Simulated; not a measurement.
In2Au: the effect of functional

In2Au:

```
Au In
1.0
     0.00000    3.18463    3.18463
     3.18463    0.00000    3.18463
     3.18463    3.18463    0.00000
Au In
1 2
Direct
  0.00000 0.00000 0.00000
  0.75000 0.75000 0.75000
  0.25000 0.25000 0.25000
```

The cell isn't the ideal one: volume scaled by 0.94.

Alike in all runs:

- Program: an electronic-structure code
- Task: single point
- Potentials or basis: all-electron LAPW, scalar-relativistic
- Cutoff: 252 eV (chosen from the basis error)
- Basis error allowed: 0.002 eV/atom
- k mesh: 7 × 7 × 7
- Occupations: fermi-dirac, width 0.05 eV
- Spin: no spin polarisation

```csv
functional,pressure (GPa)
LDA,4.1
PBEsol,?
r2SCAN,8.5
```

What does the run with functional PBEsol give?

Pressure 6.9 GPa.

Run times: 3 timed runs behind this (inputs of 3 atoms) needed 7.4 to 10 s of wall time each, on 2 threads of Arm Neoverse V2. The hosts were shared with other jobs. The program was a development build.
